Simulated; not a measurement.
The system is LaP.

```xyz
2
Lattice="0.0000 3.0125 3.0125 3.0125 0.0000 3.0125 3.0125 3.0125 0.0000" Properties=species:S:1:pos:R:3 pbc="T T T"
La    0.0000    0.0000    0.0000
P     3.0125    3.0125    3.0125
```

Base run:

- Program: an electronic-structure code
- Functional: LDA
- Potentials or basis: built-in PAW
- Cutoff: 420 eV (not typed: the program's choice for these potentials)
- k mesh: 8 × 8 × 8
- Occupations: fermi-dirac, width 0.05 eV
- Spin: no spin polarisation

Its results: band gap on the k mesh none (metal or under the smearing width); pressure -3.2 GPa.

Problem. After a change of settings the same cell gave: band gap on the k mesh none (metal or under the smearing width); pressure 2.3 GPa. Which change was it?
A. functional from LDA to BLYP
B. functional from LDA to PBE
C. functional from LDA to revPBE
D. functional from LDA to PBEsol

Solution. C.

revPBE binds less tightly than LDA, so the same cell stands under more pressure.

Caveats: spin-orbit coupling is left out, which moves the levels of the heavy elements; the PAW data sets come from PBE, with cores solved anew for the run's functional, which leaves a small shift of forces and pressure.

Time and hardware: 6 timed runs behind this (inputs of 2 atoms) took 1.4 to 2 s of wall time each (median 1.5 s), on 2 threads of Arm Neoverse V2. Among them: PBE band structure, 1.4 s; revPBE band structure, 1.5 s; BLYP band structure, 1.5 s; PBEsol band structure, 2 s. This isn't a like-for-like benchmark. The hosts were shared, and the program was a development build.
